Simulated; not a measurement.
**Two inputs for PdSe2O5**

This input was run with an electronic-structure code:

```yaml
crystal:
  lattice:
    - [6.1374140157, -2.84369501, 0.0]
    - [6.1374140157, 2.84369501, 0.0]
    - [-2.0764680507, 0.0, 6.8383858123]
  atoms:
    - { symbol: Pd, position: [0.0, 0.0, 0.0] }
    - { symbol: Pd, position: [0.0, 0.0, 0.5] }
    - { symbol: Se, position: [0.26682895, 0.45728138, 0.18314977] }
    - { symbol: Se, position: [0.54271862, 0.73317105, 0.31685023] }
    - { symbol: Se, position: [0.45728138, 0.26682895, 0.68314977] }
    - { symbol: Se, position: [0.73317105, 0.54271862, 0.81685023] }
    - { symbol: O, position: [0.64540156, 0.09912543, 0.87650758] }
    - { symbol: O, position: [0.90087457, 0.35459844, 0.62349242] }
    - { symbol: O, position: [0.35459844, 0.90087457, 0.12349242] }
    - { symbol: O, position: [0.09912543, 0.64540156, 0.37650758] }
    - { symbol: O, position: [0.45621999, 0.54378001, 0.75] }
    - { symbol: O, position: [0.54378001, 0.45621999, 0.25] }
    - { symbol: O, position: [0.10055812, 0.64426596, 0.99727761] }
    - { symbol: O, position: [0.35573404, 0.89944188, 0.50272239] }
    - { symbol: O, position: [0.89944188, 0.35573404, 0.00272239] }
    - { symbol: O, position: [0.64426596, 0.10055812, 0.49727761] }
kpoints:
  mp_grid: { grid: [4, 4, 3] }
scf:
  occupations: { method: fermi_dirac, width: 0.02 }
hamiltonian:
  xc: pbe
  pseudopotentials: { kind: paw, source: dft }
output:
  forces: true
  stress: true
  populations: true
  efg:
    quadrupole_moments_barn: { Pd: 0.66, O: -0.02558 }
    contact_densities: true
```

```sh
dft run input.yaml --threads 1 --pin off --max-ram 2560MiB --backend cpu --events-out ev --progress --plain --runs-dir out
```

It converged. Of its output the block on the nuclei alone is shown, without the SCF iterations, energies, forces and stress (one atom of each set):

```
--- PAW observables at the nuclei: V_zz in 10²¹ V/m², potentials from the cell's mean, atoms counted from 1 ---
  atom   1  Pd V_zz =   -23.003792   η = 0.0358   by run symmetry: allowed   C_q = -367.1113 MHz
            electrostatic potential = -7245.491707 V   contact ρ = 907941.027194 e/Å³
  atom   3  Se V_zz =   -36.939198   η = 0.3460   by run symmetry: allowed
            electrostatic potential = -4706.131338 V   contact ρ = 269445.353883 e/Å³
  atom   7  O  V_zz =   +13.263603   η = 0.5812   by run symmetry: allowed   C_q = -8.2038 MHz
            electrostatic potential = -621.202451 V   contact ρ = 2162.047545 e/Å³
  atom  11  O  V_zz =   +16.390776   η = 0.6634   by run symmetry: allowed   C_q = -10.1380 MHz
            electrostatic potential = -620.903001 V   contact ρ = 2163.145862 e/Å³
  atom  13  O  V_zz =   +13.198047   η = 0.6194   by run symmetry: allowed   C_q = -8.1633 MHz
            electrostatic potential = -621.168875 V   contact ρ = 2161.938578 e/Å³
```

(1) Can these gradients be trusted, and how do they compare with a run on standard settings?

Answers

(1) They agree with the standard run. Against the standard input the change is `hamiltonian.pseudopotentials`: {kind: paw} → {kind: paw, source: dft}. A site carries the number of its first atom; V_zz in 10²¹ V/m².

```csv
site,V_zz standard,η standard,V_zz here,η here
Pd,-23.8,0.03,-23.0,0.04
Se,-36.4,0.32,-36.9,0.35
O7,13.35,0.58,13.26,0.58
O11,16.44,0.66,16.39,0.66
O13,13.28,0.62,13.20,0.62
```

The largest change of V_zz is on Pd, from -23.8 to -23.0. In per cent, |V_zz| changes by -3 on Pd, +1 on Se, -1 to 0 on O (all sites that start above 0.5). The cutoff that the program takes moves with it, from 420 to 930 eV. The changed run reads another set of PAW files. SCF iterations: 9 and 13.

On the reference run: At this cell the principal stresses reach 5 GPa in size with PBE, which can matter for small gradients. The largest force is 0.4 eV/Å, so the atoms aren't at the calculated equilibrium and relaxing them would move these values. Without spin–orbit coupling (the program notes it for Pd) the gradients can shift by some per cent, and by up to a factor of two, as the program warns. With these PAW files V_zz is typically within 2 to 3 % of all-electron values, but misses above 10 % occur on Pd.

Timing: of two timed runs behind this (inputs of 16 atoms), the shorter needed 40 s of wall time and the longer 2.4 min, on one thread of Arm Neoverse V1. The hosts were shared, so the times are rough. The program was a development build.
